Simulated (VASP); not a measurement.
ZrO2:

```
Zr O
1.0
     5.26000    0.00000    0.00000
     0.00000    5.06800    0.00000
     0.00000    0.00000    5.07700
Zr O
4 8
Direct
  0.53000 0.73300 0.25000
  0.47000 0.26700 0.75000
  0.03000 0.26700 0.25000
  0.97000 0.73300 0.75000
  0.72900 0.46300 0.50000
  0.27100 0.53700 0.00000
  0.22900 0.53700 0.50000
  0.77100 0.46300 0.00000
  0.86100 0.93200 0.39400
  0.13900 0.06800 0.89400
  0.36100 0.06800 0.39400
  0.63900 0.93200 0.89400
```

Measurements of this composition are mostly on another form, of space group No. 14.

```yaml
Program: VASP 6.6.1
Task: relaxation of cell and atoms
Functional: BLYP
Dispersion: D4
Potentials_or_basis: VASP PAW PBE potentials, release 64 (Zr_sv, O)
Cutoff: 600 eV
k_mesh: 5 × 5 × 5
Occupations: fermi-dirac, width 0.05 eV
Spin: no spin polarisation
```

At the start: pressure 6.4 GPa; volume 11.28 Å³/atom.

Problem. Where does the relaxation end?

Solution. Over 14 steps the energy falls by 7.6 meV/atom and the volume is 11.60 Å³/atom (+2.8 %); space group Pca2_1 (No. 29, to 0.05 Å).

The path:
```tsv
step	energy change (eV)	largest force (eV/Å)	pressure (GPa)	volume (Å³)
1	0.0000	0.2841	6.40	135.34
2	0.0495	0.1871	-7.83	144.36
3	-0.0828	0.1768	-0.35	139.23
4	-0.0828	0.1781	-0.23	139.15
5	-0.0876	0.0886	0.12	139.00
6	-0.0877	0.1127	0.17	138.98
7	-0.0896	0.0468	-0.07	139.15
8	-0.0896	0.0454	-0.07	139.15
9	-0.0903	0.0257	0.06	139.09
10	-0.0906	0.0134	0.19	139.04
11	-0.0906	0.0131	-0.24	139.32
12	-0.0907	0.0133	-0.06	139.20
13	-0.0907	0.0140	-0.03	139.19
14	-0.0908	0.0084	-0.02	139.19
```

Final structure:
```
Zr O
1.0
     5.32139    0.00000    0.00000
     0.00000    5.09932    0.00000
     0.00000    0.00000    5.12932
Zr O
4 8
Direct
  0.53028 0.73421 0.25061
  0.46972 0.26579 0.75061
  0.03028 0.26579 0.25061
  0.96972 0.73421 0.75061
  0.72774 0.46369 0.49918
  0.27226 0.53631 0.99918
  0.22774 0.53631 0.49918
  0.77226 0.46369 0.99918
  0.86525 0.93376 0.39420
  0.13476 0.06624 0.89420
  0.36524 0.06624 0.39420
  0.63475 0.93376 0.89420
```

Caveat: the PAW data sets were made with another functional, which shifts forces and pressure a little.

Time and hardware: the BLYP+D4 cell relaxation behind this (12 atoms in its input) took 27 min of wall time on one MPI rank of Intel Xeon 6975P-C (Granite Rapids). Launch command: `mpirun -np 1 vasp_std > vasp.out`. The host was shared, so the time is rough.
